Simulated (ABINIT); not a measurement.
# GdSe (Fm-3m) in ABINIT: single point with LDA

Aim: the single point of GdSe with LDA.

All numbers are computed with ABINIT 10.8.3 (patched build); they aren't measurements. Logs are shortened: lines on timing, memory, paths and dates and some standing lists are left out, and cuts for length are marked. The log counts tension as positive stress, the text compression.

### 1 The crystal as given

Symmetry: Fm-3m, No. 225, cubic system. Conventional cell: a = 5.771 Å, b = 5.771 Å, c = 5.771 Å, α = 90.00°, β = 90.00°, γ = 90.00°. Gd (site symmetry m-3m) has 6 Se at 2.89 Å as nearest neighbours. Se (site symmetry m-3m) is surrounded by 6 Gd at 2.89 Å.

### 2 Single point, LDA, collinear spin, ferromagnetic start

File run.abi:

```
pp_dirpath "./"
pseudos "Gd.LDA_PW-JTH.xml, Se.LDA_PW-JTH.xml"

acell 3*1.0 Angstrom
rprim
     0.0000000000     2.8855000000     2.8855000000
     2.8855000000     0.0000000000     2.8855000000
     2.8855000000     2.8855000000     0.0000000000
ntypat 2
znucl 64 34
natom 2
typat 1 2
xred
     0.0000000000     0.0000000000     0.0000000000
     0.5000000000     0.5000000000     0.5000000000

ecut 16.0
pawecutdg 32.0

kptopt 1
ngkpt 6 6 6
nshiftk 1
shiftk 0.0 0.0 0.0

ixc 7

nband 21
occopt 3
tsmear 0.00183747

nsppol 2
spinat
     0.0000000000     0.0000000000     7.0000000000
     0.0000000000     0.0000000000     0.0000000000

nstep 100
tolvrs 1.0e-9

iomode 3
prtwf 0
prteig 0
prtebands 0
prtden 1
prtvha 1
prtvclmb 1
prtpot 1
```

Potentials or basis: JTH PAW LDA v2.0.

The run is started by

```sh
> abinit run.abi > log 2>&1
```

run.abo:

```text
.Version 10.8.3 of ABINIT
 Symmetries : space group Fm -3 m (#225); Bravais cF (face-center cubic)
================================================================================
 Values of the parameters that define the memory need of the present run
     intxc =       0    ionmov =       0      iscf =      17    lmnmax =      32
     lnmax =       8     mgfft =      30  mpssoang =       4    mqgrid =    3001
     natom =       2  nloc_mem =       2    nspden =       2   nspinor =       1
    nsppol =       2      nsym =      48    n1xccc =       1    ntypat =       2
    occopt =       3   xclevel =       1
       mpw =        1002          nfft =       27000          nkpt =          16
 PAW method is used; the additional fine FFT grid is defined by:
   mgfftf=        40    nfftf =     64000
================================================================================
================================================================================

--------------------------------------------------------------------------------
------------- Echo of variables that govern the present computation ------------
--------------------------------------------------------------------------------
 -outvars: echo values of preprocessed input variables --------
            acell      1.8897261259E+00  1.8897261259E+00  1.8897261259E+00 Bohr
              amu      1.57250000E+02  7.89600000E+01
             ecut      1.60000000E+01 Hartree
              ixc           7
         kptrlatt        6    0    0      0    6    0      0    0    6
          kptrlen      4.62685825E+01
            natom           2
            nband          21
            ngfft          30      30      30
          ngfftdg          40      40      40
             nkpt          16
           nspden           2
           nsppol           2
            nstep         100
             nsym          48
           ntypat           2
           occopt           3
        pawecutdg      3.20000000E+01 Hartree
        prtebands           0
           prteig           0
           prtpot           1
         prtvclmb           1
           prtvha           1
            prtwf           0
            rprim      0.0000000000E+00  2.8855000000E+00  2.8855000000E+00
                       2.8855000000E+00  0.0000000000E+00  2.8855000000E+00
                       2.8855000000E+00  2.8855000000E+00  0.0000000000E+00
          spgroup         225
           spinat      0.0000000000E+00  0.0000000000E+00  7.0000000000E+00
                       0.0000000000E+00  0.0000000000E+00  0.0000000000E+00
           tolvrs      1.00000000E-09
           tsmear      1.83747000E-03 Hartree
            typat      1  2
           useylm           1
           xangst      0.0000000000E+00  0.0000000000E+00  0.0000000000E+00
                       2.8855000000E+00  2.8855000000E+00  2.8855000000E+00
            xcart      0.0000000000E+00  0.0000000000E+00  0.0000000000E+00
                       5.4528047363E+00  5.4528047363E+00  5.4528047363E+00
             xred      0.0000000000E+00  0.0000000000E+00  0.0000000000E+00
                       5.0000000000E-01  5.0000000000E-01  5.0000000000E-01
            znucl       64.00000   34.00000

================================================================================

 chkinp: Checking input parameters for consistency.

================================================================================
== DATASET  1 ==================================================================

--- !DatasetInfo
iteration_state: {dtset: 1, }
dimensions: {natom: 2, nkpt: 16, mband: 21, nsppol: 2, nspinor: 1, nspden: 2, mpw: 1002, }
cutoff_energies: {ecut:  16.0, pawecutdg:  32.0, }
electrons: {nelect:   2.40000000E+01, charge:   0.00000000E+00, occopt:   3.00000000E+00, tsmear:   1.83747000E-03, }
meta: {optdriver: 0, ionmov: 0, optcell: 0, iscf: 17, paral_kgb: 0, }
...

 Exchange-correlation functional for the present dataset will be:
  LDA: Perdew-Wang 92 LSD fit to Ceperley-Alder data - ixc=7
  J.P.Perdew and Y.Wang, PRB 45, 13244 (1992)

 Real(R)+Recip(G) space primitive vectors, cartesian coordinates (Bohr,Bohr^-1):
 R(1)=  0.0000000  5.4528047  5.4528047  G(1)= -0.0916959  0.0916959  0.0916959
 R(2)=  5.4528047  0.0000000  5.4528047  G(2)=  0.0916959 -0.0916959  0.0916959
 R(3)=  5.4528047  5.4528047  0.0000000  G(3)=  0.0916959  0.0916959 -0.0916959
[... 115 lines left out ...]
- [  5.0000E-01,   5.0000E-01,   5.0000E-01, Se]
cartesian_forces: # hartree/bohr
- [ -0.00000000E+00,  -0.00000000E+00,  -0.00000000E+00, ]
- [ -0.00000000E+00,  -0.00000000E+00,  -0.00000000E+00, ]
force_length_stats: {min:   0.00000000E+00, max:   0.00000000E+00, mean:   0.00000000E+00, }
...

 Integrated electronic and magnetization densities in atomic spheres:
 ------------------------------------------------------------------------------------------------------------
 Radius=ratsph(iatom), smearing ratsm=  0.0000. Diff(up-dn)=approximate z local magnetic moment.
    Atom    Radius    up_density   dn_density  Total(up+dn)  Diff(up-dn)
    1 Gd   2.51209     7.746180     7.885426     15.631606    -0.139246
    2 Se   2.21132     2.019907     2.018562      4.038469     0.001344
 ------------------------------------------------------------------------------------------------------------
  Sum:                 9.766087     9.903988     19.670075    -0.137902
 Total magnetization (from the atomic spheres):               -0.137902
 Total magnetization (exact up - dn):                         -0.127422

================================================================================

 ----iterations are completed or convergence reached----

 Mean square residual over all n,k,spin=   49.897E-13; max=  17.008E-11
 reduced coordinates (array xred) for    2 atoms
       0.000000000000      0.000000000000      0.000000000000
       0.500000000000      0.500000000000      0.500000000000
 rms dE/dt=  0.0000E+00; max dE/dt=  0.0000E+00; dE/dt below (all hartree)
    1       0.000000000000      0.000000000000      0.000000000000
    2       0.000000000000      0.000000000000      0.000000000000

 cartesian coordinates (angstrom) at end:
    1      0.00000000000000     0.00000000000000     0.00000000000000
    2      2.88550000000000     2.88550000000000     2.88550000000000

 cartesian forces (hartree/bohr) at end:
    1     -0.00000000000000    -0.00000000000000    -0.00000000000000
    2     -0.00000000000000    -0.00000000000000    -0.00000000000000
 frms,max,avg= 0.0000000E+00 0.0000000E+00   0.000E+00  0.000E+00  0.000E+00 h/b

 cartesian forces (eV/Angstrom) at end:
    1     -0.00000000000000    -0.00000000000000    -0.00000000000000
    2     -0.00000000000000    -0.00000000000000    -0.00000000000000
 frms,max,avg= 0.0000000E+00 0.0000000E+00   0.000E+00  0.000E+00  0.000E+00 e/A
 length scales=  1.889726125908  1.889726125908  1.889726125908 bohr
              =  1.000000000000  1.000000000000  1.000000000000 angstroms
 Fermi (or HOMO) energy (hartree) =   0.11039   Average Vxc (hartree)=  -0.39355
 Magnetization (Bohr magneton)=  1.27422968E-01
 Total spin up =  1.19362885E+01   Total spin down =  1.20637115E+01
 Eigenvalues (hartree) for nkpt=  16  k points, SPIN UP:
 kpt#   1, nband= 21, wtk=  0.00463, kpt=  0.0000  0.0000  0.0000 (reduced coord)
  -1.44666   -0.63691   -0.63691   -0.63691   -0.41119    0.02312    0.02312    0.02312
   0.11219    0.11219    0.11219    0.12172    0.12931    0.12931    0.12931    0.15102
   0.15102    0.15102    0.17197    0.18504    0.18504
      occupation numbers for kpt#   1
   1.00000    1.00000    1.00000    1.00000    1.00000    1.00000    1.00000    1.00000
   0.27304    0.27304    0.27304    0.00209    0.00003    0.00003    0.00003    0.00000
   0.00000    0.00000    0.00000    0.00000    0.00000
 prteigrs : prtvol=0 or 1, do not print more k-points.

 Eigenvalues (hartree) for nkpt=  16  k points, SPIN DOWN:
 kpt#   1, nband= 21, wtk=  0.00463, kpt=  0.0000  0.0000  0.0000 (reduced coord)
  -1.44881   -0.63839   -0.63839   -0.63839   -0.41106    0.02324    0.02324    0.02324
   0.08759    0.11303    0.11303    0.11303    0.13165    0.13165    0.13165    0.14964
   0.14964    0.14964    0.17179    0.18741    0.18741
      occupation numbers for kpt#   1
   1.00000    1.00000    1.00000    1.00000    1.00000    1.00000    1.00000    1.00000
   1.00000    0.19197    0.19197    0.19197    0.00001    0.00001    0.00001    0.00000
   0.00000    0.00000    0.00000    0.00000    0.00000
 prteigrs : prtvol=0 or 1, do not print more k-points.

--- !EnergyTerms
iteration_state     : {dtset: 1, }
comment             : Components of total free energy in Hartree
kinetic             :  1.50668726382110E+01
hartree             :  2.98364467853990E+01
xc                  : -1.19840208654380E+01
Ewald energy        : -8.64661738779465E+01
psp_core            :  8.35519621327273E+00
local_psp           : -6.65114548890649E+01
PAW spherical_terms : -1.07096807792485E+01
internal            : -1.22412814774815E+02
'-kT*entropy'       : -1.03935591709990E-02
total_energy        : -1.22423208333986E+02
total_energy_eV     : -3.33130520744830E+03
...

--- !EnergyTermsDC
iteration_state     : {dtset: 1, }
comment             : '"Double-counting" decomposition of free energy'
band_energy         : -6.86677272724340E+00
Ewald energy        : -8.64661738779465E+01
psp_core            :  8.35519621327273E+00
xc_dc               : -3.07529896909931E+01
PAW spherical_terms : -6.68207083068042E+00
internal            : -1.22412810913591E+02
'-kT*entropy'       : -1.03935591709990E-02
total_energy_dc     : -1.22423204472762E+02
total_energy_dc_eV  : -3.33130510237903E+03
...

--- !EnergyTermsWithPAWCore
iteration_state     : {dtset: 1, }
comment             : 'Components of total free energy, including PAW core contributions'
Total energy        : -1.36909364520418E+04
Total energy DC     : -1.36909364481806E+04
Total energy (eV)   : -3.72549359865690E+05
Total energy DC (eV): -3.72549359760621E+05
...

 Cartesian components of stress tensor (hartree/bohr^3)
  sigma(1 1)=  1.19167364E-04  sigma(3 2)=  0.00000000E+00
  sigma(2 2)=  1.19167364E-04  sigma(3 1)=  0.00000000E+00
  sigma(3 3)=  1.19167364E-04  sigma(2 1)=  0.00000000E+00

-Cartesian components of stress tensor (GPa)         [Pressure= -3.5060E+00 GPa]
- sigma(1 1)=  3.50602490E+00  sigma(3 2)=  0.00000000E+00
- sigma(2 2)=  3.50602490E+00  sigma(3 1)=  0.00000000E+00
- sigma(3 3)=  3.50602490E+00  sigma(2 1)=  0.00000000E+00

== END DATASET(S) ==============================================================
================================================================================

 -outvars: echo values of variables after computation  --------
            acell      1.8897261259E+00  1.8897261259E+00  1.8897261259E+00 Bohr
           etotal     -1.2242320447E+02
            fcart     -0.0000000000E+00 -0.0000000000E+00 -0.0000000000E+00
                      -0.0000000000E+00 -0.0000000000E+00 -0.0000000000E+00
            rprim      0.0000000000E+00  2.8855000000E+00  2.8855000000E+00
                       2.8855000000E+00  0.0000000000E+00  2.8855000000E+00
                       2.8855000000E+00  2.8855000000E+00  0.0000000000E+00
           strten      1.1916736428E-04  1.1916736428E-04  1.1916736428E-04
                       0.0000000000E+00  0.0000000000E+00  0.0000000000E+00
           xangst      0.0000000000E+00  0.0000000000E+00  0.0000000000E+00
                       2.8855000000E+00  2.8855000000E+00  2.8855000000E+00
             xred      0.0000000000E+00  0.0000000000E+00  0.0000000000E+00
                       5.0000000000E-01  5.0000000000E-01  5.0000000000E-01
 Calculation completed.
```

Wall time 75 s (1 thread of Arm Neoverse V1, shared host); peak memory 0.12 GiB.

What came out:

```yaml
Free_energy: -3331.3051 eV
Pressure: -3.5 GPa
Band_gap_on_the_k_mesh: none (metal or under the smearing width)
Net_moment: -0.13 μB per cell
Site_moments: Gd -0.14; Se +0.00 μB
Valence_electrons_inside_the_program's_atomic_spheres: Gd 15.63; Se 4.04
```

Levels at points of the mesh, in eV from the Fermi level:
Spin up:
| k point | band 10 | band 11 | band 12 | band 13 | band 14 | band 15 | band 16 | band 17 |
| --- | --- | --- | --- | --- | --- | --- | --- | --- |
| (0.00, 0.00, 0.00) | 0.05 | 0.05 | 0.31 | 0.51 | 0.51 | 0.51 | 1.11 | 1.11 |
| (0.50, 0.00, 0.00) | -0.12 | -0.12 | -0.03 | -0.03 | 0.05 | 0.45 | 3.44 | 3.98 |
| (0.50, 0.50, 0.00) | -0.08 | -0.07 | -0.04 | -0.04 | 0.27 | 0.27 | 0.51 | 3.34 |
Spin down:
```tsv
k point	band 9	band 10	band 11	band 12	band 13	band 14	band 15	band 16
(0.00, 0.00, 0.00)	-0.62	0.07	0.07	0.07	0.58	0.58	0.58	1.07
(0.50, 0.00, 0.00)	-0.53	-0.09	-0.09	-0.05	0.02	0.02	0.08	3.41
(0.50, 0.50, 0.00)	-1.04	-0.47	-0.05	-0.02	0.00	0.00	0.32	0.32
```

Caveat: spin-orbit coupling is left out, which moves the levels of the heavy elements; the moment fell far below its start of 7 μB, so a state of higher moment may lie lower in energy; without U or exact exchange the f levels are misplaced, which can close gaps and shift moments and volumes. The state reached can hang on the start; a lower one may exist.
